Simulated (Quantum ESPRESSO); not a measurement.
# MnBr2 in Quantum ESPRESSO: the effect of functional

The system is MnBr2.

```
Br Mn
1.0
     3.82000    0.00000    0.00000
    -1.91000    3.30822    0.00000
     0.00000    0.00000    6.19000
Br Mn
2 1
Direct
  0.66667 0.33333 0.75000
  0.33333 0.66667 0.25000
  0.00000 0.00000 0.00000
```

Alike in all runs:

- Program: Quantum ESPRESSO 7.5
- Task: dielectric tensor
- Cutoff: 612 eV
- Density cutoff: 4898 eV
- k mesh: 4 × 4 × 2, shifted
- Occupations: fermi-dirac, width 0.05 eV
- Spin: collinear spin, ferromagnetic start
- Starting moments: [0.0, 0.0, 4.0] μB

```csv
functional,potentials or basis,pressure (GPa),largest force (eV/Å),dielectric constant (mean)
LDA,GBRV 1.5 LDA,-3.5,0.54,4.90
PBEsol,GBRV 1.5 PBEsol,-1.3,0.39,4.73
WC,GBRV 1.5 PBE,?,?,?
BLYP,GBRV 1.5 PBE,3.9,0.03,4.59
```

What does the run with functional WC give?

Pressure -1.1 GPa; largest force 0.37 eV/Å; dielectric constant 4.72 mean.

Caveats: all runs use coarse meshes; the cell's inner coordinates are idealised or old, which leaves forces on the atoms; this functional lacks dispersion, which binds the layers, so the pressure and a relaxed spacing across them are unreliable (some runs); the cell is more than 3 GPa from zero pressure, which shifts response properties (some runs); the potentials were made for another functional, which shifts forces and pressure (some runs).

Cost: 4 timed runs behind this (inputs of 3 atoms) needed 5.6 to 7.6 min of wall time each, on one thread of Intel Xeon at 2.5 GHz (Skylake/Cascade Lake). The hosts were shared, so the times are rough.
